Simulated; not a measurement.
Runs of the program on HgS. It takes space group Fm-3m (No. 225, cubic). The conventional cell has a = 5.582 Å, b = 5.582 Å, c = 5.582 Å, α = 90.00°, β = 90.00°, γ = 90.00°. Around Hg (site symmetry m-3m) lie 6 S at 2.79 Å. S (site symmetry m-3m) has 6 Hg at 2.79 Å as nearest neighbours. Measurements of this composition are mostly on another form, of space group No. 152.

```tsv
task	level	spin	cell	k mesh	points for each segment of the path	gap on the mesh (eV)	pressure (GPa)
band structure	RPBE	off	as given	8 × 8 × 8	14	none	(a)
band structure	PBE	SOC, no magnetisation	as given	6 × 6 × 6	14	none	-0.9
band structure	PBE	off	as given	8 × 8 × 8	14	none	-0.6
relaxation of cell and atoms	RPBE	off	relaxed	8 × 8 × 8	-	-	0.0
band structure	LDA	SOC, no magnetisation	as given	6 × 6 × 6	14	none	-7.6
```

Alike in all rows: potentials or basis built-in PAW; cutoff (eV) 420; smearing fermi-dirac 0.05 eV.

Q: Estimate the missing entries.

A: (a) 1.9.

Caveats: the PAW data sets come from PBE, with cores solved anew for the run's functional, which leaves a small shift of forces and pressure (some runs); spin-orbit coupling is left out, which moves the levels of the heavy elements (some runs); the plane-wave basis is chosen anew once the cell has moved, so the energies of steps on either side of that aren't comparable (some runs).

A k mesh can miss the band edges, and rows without SOC leave out spin-orbit coupling on Hg.

A gap of «none» marks a metal or a gap under the smearing width.

Wall times with 2 atoms in the input: PBE band structure, 1.7 s; RPBE band structure, 2 s; RPBE cell relaxation, 3.5 s; LDA band structure with spin-orbit coupling, 11 s; PBE band structure with spin-orbit coupling, 11 s. They ran on 2 threads of AMD EPYC 7R43 (Zen 3). This isn't a like-for-like benchmark. The hosts were shared with other jobs. The program was a development build.
